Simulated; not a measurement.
# CrB2 (P6/mmm): a series of runs

Runs on CrB2. Level: LDA. Tasks: single point, equation of state.

Everything below comes from runs of the program. Logs are shortened: lines on timing, memory, paths and dates and some standing lists are left out, and cuts for length are marked.

### Step 1. Starting point

The structure is hexagonal, space group P6/mmm (No. 191). Conventional cell: a = 2.970 Å, b = 2.970 Å, c = 3.070 Å, α = 90.00°, β = 90.00°, γ = 120.00°. Cr (site symmetry 6/mmm) has 12 B at 2.30 Å as nearest neighbours. B (site symmetry -6m2) has 3 B at 1.71 Å as nearest neighbours.

### Step 2. Single point, LDA, collinear spin, ferromagnetic start, 7.35 Å³/atom (volume scaled by 0.94)

input.yaml reads:

```yaml
crystal:
  lattice:
    - [2.9093707429, 0.0, 0.0]
    - [-1.4546853714, 2.5195889723, 0.0]
    - [0.0, 0.0, 3.0073293538]
  atoms:
    - { symbol: Cr, position: [0.0, 0.0, 0.0], spin: 3.0 }
    - { symbol: B, position: [0.6666666667, 0.3333333333, 0.5] }
    - { symbol: B, position: [0.3333333333, 0.6666666667, 0.5] }
kpoints:
  mp_grid: { grid: [10, 10, 9] }
scf:
  occupations: { method: fermi_dirac, width: 0.05 }
hamiltonian:
  xc: lda
  pseudopotentials: { kind: all_electron, lapw: { basis_error: 0.002 } }
magnetization:
  spin_polarized: true
output:
  forces: true
  stress: true
  eigenvalues: true
```

Potentials or basis: all-electron LAPW, scalar-relativistic.

The run is started by

```console
dft run input.yaml --threads 4 --pin off --max-ram 12288MiB --backend cpu --events-out ev --progress --plain --runs-dir out
```

The log of the run:

```text
Warning: RAYON_NUM_THREADS=4 ignored (pool sized by the plan → 4); use --threads N
LAPW: plane waves up to 9.037 Å⁻¹, error target 2.0e-3 eV per atom; small_component_spin mean_spin; B in spheres of 0.840 Å, 5 of its electrons in bands, Dirac shells []; Cr in spheres of 1.200 Å, 14 of its electrons in bands, Dirac shells [] (how accurate: hamiltonian.pseudopotentials.lapw.basis_error, Limitations)
Engine: dft, x86_64-unknown-linux-gnu
Pseudopotentials: kind: all_electron
Pseudopotential: Cr, LAPW, valence charge 14, lapw/all_electron/scalar/gaussian/Cr, Koelling and Harmon's equation, gaussian nucleus
Pseudopotential: B, LAPW, valence charge 5, lapw/all_electron/scalar/gaussian/B, Koelling and Harmon's equation, gaussian nucleus
Functional definition: SPW92
  exchange = slater_x
  correlation = pw_c
Crystal: 3 atoms, lattice volume = 22.045 Å³
Basis set: ecut = 311.18447693238465 eV, 267 PW (Γ), exchange–correlation at level 2
Bands: 18, of which v1, the nominal top of the filled ones, is band 12 counted from 1 (11 counted from 0)
Symmetry: 24 space group operations
Space group: P6/mmm (ITA 191), of the structure as read, at distance tolerance 2.8e-5 Å
Magnetic group: BNS 191.233 (UNI 1463), of the structure as read, at distance tolerance 2.8e-5 Å
k-points: 70 of 900
Non-local potential: Cr, projectors of the file, none
Non-local potential: B, projectors of the file, none
Initial density: superposition of atomic densities (chi_scale 0.1, normalization cell)
Starting moments: Σ|m| = 3 μB on 1 of 3 sites
Initial wavefunctions: plane waves of lowest kinetic energy (no species holds an atomic orbital)
Functional: x = slater, c = lda
iter 1 solved again at ethr=2.70e-2 eV; its pass at ethr=1.00e-1 eV (dr2=6.49e0 eV) is discarded
SCF iter   1: F=—  HF=-29882.942780 eV  |F-HF|=—  |Δ(HF+E_count)|=         —  Δρ=1.28e-1 (↑1.28e-1 ↓5.92e-2)  dr2=6.50e0  dr2_m=1.05e0  M=0.789 μB ∫|m|=0.792 μB  β_m=0.30  ethr=2.70e-2  ⟨swp⟩=2.0  Hψ=18294  notcnv=0
Mixer restart at iter 1: flushing history
preconditioner: auto → none  [metal: Δε(μ)=0.033 eV  Ē_g=10.939 eV  σ=0.050 eV  W_gap=0.17  n_scr=8 (ndim 8)  ℏωp=27.4 eV  f_vac=0.000  D(μ)=1.78/eV (n_scr^D=20)  sad-step TF]
SCF iter   2: F=—  HF=-29882.705185 eV  |F-HF|=—  |Δ(HF+E_count)|=   2.38e-1  Δρ=6.66e-2 (↑6.66e-2 ↓3.74e-2)  dr2=1.55e0  dr2_m=3.72e-1  M=0.955 μB ∫|m|=0.965 μB  β_m=0.40  ethr=2.70e-2  ⟨swp⟩=2.1  Hψ=7013  notcnv=0
SCF iter   3: F=—  HF=-29882.552147 eV  |F-HF|=—  |Δ(HF+E_count)|=   1.53e-1  Δρ=3.84e-2 (↑3.84e-2 ↓2.08e-2)  dr2=3.39e-1  dr2_m=1.44e-1  M=0.759 μB ∫|m|=0.769 μB  β_m=0.59  ethr=6.44e-3  ⟨swp⟩=2.5  Hψ=7223  notcnv=0
iter 4 solved again at ethr=1.61e-5 eV; its pass at ethr=1.41e-3 eV (dr2=3.86e-3 eV) is discarded
SCF iter   4: F=—  HF=-29882.494694 eV  |F-HF|=—  |Δ(HF+E_count)|=         —  Δρ=2.80e-3 (↑2.80e-3 ↓1.59e-3)  dr2=3.84e-3  dr2_m=2.88e-4  M=0.562 μB ∫|m|=0.570 μB  β_m=0.63  ethr=1.61e-5  ⟨swp⟩=2.1  Hψ=12539  notcnv=0
the basis was enlarged: its passes take 240.7 KiB over the memory plan, 4 of 4 planned eigensolver slots
SCF iter   5: F=—  HF=-29882.496280 eV  |F-HF|=—  |Δ(HF+E_count)|=   1.59e-3  Δρ=1.88e-3 (↑1.88e-3 ↓1.71e-3)  dr2=3.29e-3  dr2_m=9.73e-5  M=0.556 μB ∫|m|=0.562 μB  β_m=0.66  ethr=1.60e-5  ⟨swp⟩=3.0  Hψ=7195  notcnv=0
SCF iter   6: F=—  HF=-29882.498516 eV  |F-HF|=—  |Δ(HF+E_count)|=   2.24e-3  Δρ=5.84e-4 (↑5.84e-4 ↓5.41e-4)  dr2=1.74e-5  dr2_m=6.00e-5  M=0.531 μB ∫|m|=0.535 μB  β_m=0.83  ethr=1.37e-5  ⟨swp⟩=3.0  Hψ=6773  notcnv=0
SCF iter   7: F=—  HF=-29882.498519 eV  |F-HF|=—  |Δ(HF+E_count)|=   2.58e-6  Δρ=2.30e-4 (↑2.29e-4 ↓2.30e-4)  dr2=1.26e-5  dr2_m=8.42e-6  M=0.523 μB ∫|m|=0.527 μB  β_m=0.78  ethr=7.24e-8  ⟨swp⟩=3.0  Hψ=7316  notcnv=0
SCF iter   8: F=—  HF=-29882.498510 eV  |F-HF|=—  |Δ(HF+E_count)|=         —  Δρ=6.49e-5 (↑6.49e-5 ↓4.70e-5)  dr2=1.45e-6  dr2_m=4.10e-7  M=0.525 μB ∫|m|=0.528 μB  β_m=0.78  ethr=5.25e-8  ⟨swp⟩=3.0  Hψ=6759  notcnv=0
Mixer restart at iter 8: flushing history
SCF iter   9: F=—  HF=-29882.498510 eV  |F-HF|=—  |Δ(HF+E_count)|=   1.13e-7  Δρ=4.01e-5 (↑4.01e-5 ↓2.58e-5)  dr2=1.52e-6  dr2_m=1.50e-8  M=0.525 μB ∫|m|=0.528 μB  β_m=0.65  ethr=6.04e-9  ⟨swp⟩=3.0  Hψ=7222  notcnv=0
SCF iter  10: F=—  HF=-29882.498509 eV  |F-HF|=—  |Δ(HF+E_count)|=   2.61e-7  Δρ=2.12e-5 (↑2.12e-5 ↓1.12e-5)  dr2=2.28e-7  dr2_m=2.29e-8  M=0.525 μB ∫|m|=0.528 μB  β_m=0.54  ethr=6.04e-9  ⟨swp⟩=3.0  Hψ=6718  notcnv=0
SCF iter  11: F=—  HF=-29882.498509 eV  |F-HF|=—  |Δ(HF+E_count)|=   8.61e-8  Δρ=9.10e-6 (↑9.10e-6 ↓5.92e-6)  dr2=6.09e-8  dr2_m=3.37e-9  M=0.525 μB ∫|m|=0.528 μB  β_m=0.60  ethr=9.49e-10  ⟨swp⟩=2.0  Hψ=6397  notcnv=0
SCF iter  12: F=—  HF=-29882.498509 eV  |F-HF|=—  |Δ(HF+E_count)|=   1.09e-8  Δρ=1.86e-6 (↑1.86e-6 ↓1.61e-6)  dr2=2.35e-9  dr2_m=2.58e-10  M=0.525 μB ∫|m|=0.528 μB  β_m=0.80  ethr=2.54e-10  ⟨swp⟩=2.0  Hψ=6399  notcnv=0
SCF iter  13: F=-29882.498509 eV  HF=-29882.498509 eV  |F-HF|=5.17e-10  |Δ(HF+E_count)|=  9.53e-10  Δρ=7.92e-7 (↑7.92e-7 ↓4.19e-7)  dr2=2.13e-10  dr2_m=3.50e-11  M=0.525 μB ∫|m|=0.528 μB  ethr=9.78e-12  ⟨swp⟩=2.1  Hψ=6414  notcnv=0
SCF 1 converged in 13 iterations: F = -29882.498509 eV  dr2 = 2.13e-10
SCF converged after 13 iterations
Magnetization: 0.5248 μB (12.2624 up, 11.7376 down)
Absolute magnetization: 0.5282 μB (∫|ρ↑−ρ↓|)
Spin contamination: 0.0044 ħ² per cell (⟨S²⟩ above its minimum at these occupations)
Per-site moments (μB) at R_I (Å): [(0.5010706776202838, 1.2002564128342192), (0.0018952279529709237, 0.8398629782648336), (0.0018952279529709237, 0.8398629782648336)]
Free energy (F): -29882.498509 eV
Harris-Foulkes:  -29882.498509 eV  (|F-HF|=5.17e-10)
Internal energy: -29882.478465 eV  (E = F + TS)
E sigma→0 (E₀):  -29882.488487 eV
Entropy (-TS):   -0.020044 eV (-6.681 meV/atom)
Fermi energy:    17.972640 eV
--- Per-component energies (eV) ---
  E_band       = -725.033339
  E_kinetic    = 30188.335588
  E_xc         = -1484.714486
  E_electrostatic = -58586.099568  (all electrons and nuclei)
  E_smearing   = -0.020044  (= −TS)
  E_closure    = 0.000000  (closes the sum)
  E_atoms      = -29855.777703  (free atoms, spherical and without spin; not in F)
  Σ components = -29882.498509   (vs F -29882.498509, Δ=0.00e0)
  Basis errors (estimates in eV, not in F): energy 7.7e-4 per atom: plane waves 7.2e-4 (3.8e-4 summed), levels above the bands 4.4e-77, relativity 4.6e-9, radial functions 5.7e-5, core shells 2.4e-7; eigenvalues (radial functions only) 1.1e-5; not estimated: angular momenta, meshes, grids; target (lapw.basis_error) 2.0e-3; muffin-tin radii B 0.840 Å, Cr 1.200 Å
--- Forces (eV/Å), atoms counted from 1 ---
  atom   1  Cr     0.00000000    -0.00000000     0.00000000
  atom   2  B      0.00000000     0.00000000    -0.00000000
  atom   3  B     -0.00000000    -0.00000000     0.00000000
  max |Σ_I F_I| component: 1.85e-17 eV/Å
--- Stress (GPa, compression-positive) ---
       -0.416375      -0.000000       0.000000
       -0.000000      -0.416375      -0.000000
        0.000000      -0.000000     -12.262199
  P = ⅓ Tr σ = -4.3650 GPa (-43.650 kbar)
--- Band table (eV; the first three rows and the last of 140) ---
  k-point 0 ↑: bands = ["-153.3766", "-153.3466", "-53.8354", "-25.6319", "-25.4159", "-25.4159", "2.8059", "13.8678", "13.8678", "14.1383", "14.9481", "17.5547", "17.5547", "20.2363", "20.2363", "23.2840", "23.2840", "25.7134"]
  k-point 1 ↑: bands = ["-153.3766", "-153.3466", "-53.8342", "-25.6471", "-25.4146", "-25.4146", "2.9873", "13.0513", "14.0114", "14.0114", "15.7076", "17.2668", "17.2668", "19.9708", "19.9708", "23.8021", "23.8021", "25.5257"]
  k-point 2 ↑: bands = ["-153.3766", "-153.3466", "-53.8312", "-25.6855", "-25.4112", "-25.4112", "3.5068", "11.4471", "14.4354", "14.4354", "16.5193", "16.6730", "16.6730", "19.2477", "19.2477", "25.0431", "25.0431", "25.1411"]
  k-point 69 ↓: bands = ["-153.3623", "-153.3585", "-53.2738", "-25.1288", "-25.0960", "-25.0864", "7.9667", "8.9768", "10.8985", "13.1770", "13.5387", "18.7628", "19.8101", "20.3590", "20.8545", "21.3942", "24.1704", "29.1485"]
```

Run time: 6.9 s. Hardware: 4 threads of Intel Xeon Platinum 8375C at 2.90GHz (Ice Lake), shared host; peak memory 0.48 GiB.

What came out:

- Free energy: -29882.4985 eV
- Pressure: -4.4 GPa
- Band gap on the k mesh: none (metal or under the smearing width)
- Net moment: 0.52 μB per cell
- Absolute moment: 0.53 μB per cell
- Site moments: Cr +0.50; B +0.00 μB

Caveat: a cell with one magnetic atom can't hold antiferromagnetic order, which such compounds often take.

### Step 3. Single point, LDA, collinear spin, ferromagnetic start, 7.50 Å³/atom (volume scaled by 0.96)

input.yaml: that of step 2 with these lines changed.

```diff
@@ -2,5 +2,5 @@
   lattice:
-    - [2.9093707429, 0.0, 0.0]
-    - [-1.4546853714, 2.5195889723, 0.0]
-    - [0.0, 0.0, 3.0073293538]
+    - [2.9298599443, 0.0, 0.0]
+    - [-1.4649299722, 2.5373331413, 0.0]
+    - [0.0, 0.0, 3.0285084273]
   atoms:
```

Potentials or basis: all-electron LAPW, scalar-relativistic.

The run is started by

```console
dft run input.yaml --threads 4 --pin off --max-ram 12288MiB --backend cpu --events-out ev --progress --plain --runs-dir out
```

Run time: 6.4 s. Hardware: 4 threads of Intel Xeon Platinum 8375C at 2.90GHz (Ice Lake), shared host; peak memory 0.5 GiB.

The run converged. Its results:

| Item | Value |
| --- | --- |
| Free energy | -29882.4769 eV |
| Pressure | -10.3 GPa |
| Band gap on the k mesh | none (metal or under the smearing width) |
| Net moment | 0.58 μB per cell |
| Absolute moment | 0.59 μB per cell |
| Site moments | Cr +0.56; B +0.00 μB |

Caveat: a cell with one magnetic atom can't hold antiferromagnetic order, which such compounds often take.

### Step 4. Single point, LDA, collinear spin, ferromagnetic start, 7.66 Å³/atom (volume scaled by 0.98)

input.yaml: that of step 3 with these lines changed.

```diff
@@ -2,5 +2,5 @@
   lattice:
-    - [2.9298599443, 0.0, 0.0]
-    - [-1.4649299722, 2.5373331413, 0.0]
-    - [0.0, 0.0, 3.0285084273]
+    - [2.9500665135, 0.0, 0.0]
+    - [-1.4750332567, 2.5548325435, 0.0]
+    - [0.0, 0.0, 3.0493953523]
   atoms:
```

The run is started by

```console
dft run input.yaml --threads 4 --pin off --max-ram 12288MiB --backend cpu --events-out ev --progress --plain --runs-dir out
```

Wall time 6.8 s (4 threads of Intel Xeon Platinum 8375C at 2.90GHz (Ice Lake), shared host); peak memory 0.49 GiB.

The run converged. Its results:

```yaml
Free_energy: -29882.4389 eV
Pressure: -15.4 GPa
Band_gap_on_the_k_mesh: none (metal or under the smearing width)
Net_moment: 0.69 μB per cell
Absolute_moment: 0.70 μB per cell
Site_moments: Cr +0.67; B -0.00 μB
```

Caveat: a cell with one magnetic atom can't hold antiferromagnetic order, which such compounds often take.

### Step 5. Single point, LDA, collinear spin, ferromagnetic start, 7.82 Å³/atom

input.yaml: that of step 4 with these lines changed.

```diff
@@ -2,5 +2,5 @@
   lattice:
-    - [2.9500665135, 0.0, 0.0]
-    - [-1.4750332567, 2.5548325435, 0.0]
-    - [0.0, 0.0, 3.0493953523]
+    - [2.97, 0.0, 0.0]
+    - [-1.485, 2.5720954492, 0.0]
+    - [0.0, 0.0, 3.07]
   atoms:
```

The run is started by

```console
dft run input.yaml --threads 4 --pin off --max-ram 12288MiB --backend cpu --events-out ev --progress --plain --runs-dir out
```

Wall time 6.1 s (4 threads of Intel Xeon Platinum 8375C at 2.90GHz (Ice Lake), shared host); peak memory 0.49 GiB.

The run converged. Its results:

```yaml
Free_energy: -29882.3873 eV
Pressure: -19.7 GPa
Band_gap_on_the_k_mesh: none (metal or under the smearing width)
Net_moment: 0.86 μB per cell
Absolute_moment: 0.88 μB per cell
Site_moments: Cr +0.84; B -0.00 μB
```

Caveat: a cell with one magnetic atom can't hold antiferromagnetic order, which such compounds often take.

### Step 6. Single point, LDA, collinear spin, ferromagnetic start, 7.97 Å³/atom (volume scaled by 1.02)

input.yaml: that of step 5 with these lines changed.

```diff
@@ -2,5 +2,5 @@
   lattice:
-    - [2.97, 0.0, 0.0]
-    - [-1.485, 2.5720954492, 0.0]
-    - [0.0, 0.0, 3.07]
+    - [2.9896694474, 0.0, 0.0]
+    - [-1.4948347237, 2.5891296903, 0.0]
+    - [0.0, 0.0, 3.0903317183]
   atoms:
```

Potentials or basis: all-electron LAPW, scalar-relativistic.

The run is started by

```console
dft run input.yaml --threads 4 --pin off --max-ram 12288MiB --backend cpu --events-out ev --progress --plain --runs-dir out
```

Run time: 6 s. Hardware: 4 threads of Intel Xeon Platinum 8375C at 2.90GHz (Ice Lake), shared host; peak memory 0.46 GiB.

The run converged. Its results:

* Free energy: -29882.3238 eV
* Pressure: -23.7 GPa
* Band gap on the k mesh: none (metal or under the smearing width)
* Net moment: 0.99 μB per cell
* Absolute moment: 1.03 μB per cell
* Site moments: Cr +0.98; B -0.01 μB

Caveat: a cell with one magnetic atom can't hold antiferromagnetic order, which such compounds often take.

### Step 7. Single point, LDA, collinear spin, ferromagnetic start, 8.13 Å³/atom (volume scaled by 1.04)

input.yaml: that of step 6 with these lines changed.

```diff
@@ -2,5 +2,5 @@
   lattice:
-    - [2.9896694474, 0.0, 0.0]
-    - [-1.4948347237, 2.5891296903, 0.0]
-    - [0.0, 0.0, 3.0903317183]
+    - [3.0090834293, 0.0, 0.0]
+    - [-1.5045417147, 2.6059426919, 0.0]
+    - [0.0, 0.0, 3.1103993697]
   atoms:
```

The run is started by

```console
dft run input.yaml --threads 4 --pin off --max-ram 12288MiB --backend cpu --events-out ev --progress --plain --runs-dir out
```

Run time: 6.5 s. Hardware: 4 threads of Intel Xeon Platinum 8375C at 2.90GHz (Ice Lake), shared host; peak memory 0.47 GiB.

The run converged. Its results:

```
Free energy            : -29882.2494 eV
Pressure               : -27.0 GPa
Band gap on the k mesh : none (metal or under the smearing width)
Net moment             : 1.14 μB per cell
Absolute moment        : 1.21 μB per cell
Site moments           : Cr +1.14; B -0.01 μB
```

Caveat: a cell with one magnetic atom can't hold antiferromagnetic order, which such compounds often take.

### Step 8. Single point, LDA, collinear spin, ferromagnetic start, 8.29 Å³/atom (volume scaled by 1.06)

input.yaml: that of step 7 with these lines changed.

```diff
@@ -2,5 +2,5 @@
   lattice:
-    - [3.0090834293, 0.0, 0.0]
-    - [-1.5045417147, 2.6059426919, 0.0]
-    - [0.0, 0.0, 3.1103993697]
+    - [3.0282500826, 0.0, 0.0]
+    - [-1.5141250413, 2.6225415005, 0.0]
+    - [0.0, 0.0, 3.1302113648]
   atoms:
```

The run is started by

```console
dft run input.yaml --threads 4 --pin off --max-ram 12288MiB --backend cpu --events-out ev --progress --plain --runs-dir out
```

Wall time 6.2 s (4 threads of Intel Xeon Platinum 8375C at 2.90GHz (Ice Lake), shared host); peak memory 0.47 GiB.

The run converged. Its results:

* Free energy: -29882.1655 eV
* Pressure: -30.3 GPa
* Band gap on the k mesh: none (metal or under the smearing width)
* Net moment: 1.24 μB per cell
* Absolute moment: 1.33 μB per cell
* Site moments: Cr +1.25; B -0.02 μB

Caveat: a cell with one magnetic atom can't hold antiferromagnetic order, which such compounds often take.

### Step 9. Equation of state, LDA, collinear spin, ferromagnetic start

Potentials or basis: all-electron LAPW, scalar-relativistic.

No new run: the results of the series are fitted here.

What came out:

* Equilibrium volume: 7.24 Å³/atom (rough: see the caveat)
* Bulk modulus at fixed shape and positions: 310 GPa (rough)

Energy against volume, from the lowest point:
| volume (Å³/atom) | energy (meV/atom) |
| --- | --- |
| 7.348 | 0.00 |
| 7.505 | 7.22 |
| 7.661 | 19.86 |
| 7.817 | 37.05 |
| 7.974 | 58.23 |
| 8.130 | 83.03 |
| 8.286 | 111.00 |

Caveat: the minimum lies near or beyond the end of the volumes run; the cell was scaled at fixed shape and fractional positions, which overstates the stiffness of a crystal with free parameters, most of all of layers and chains.
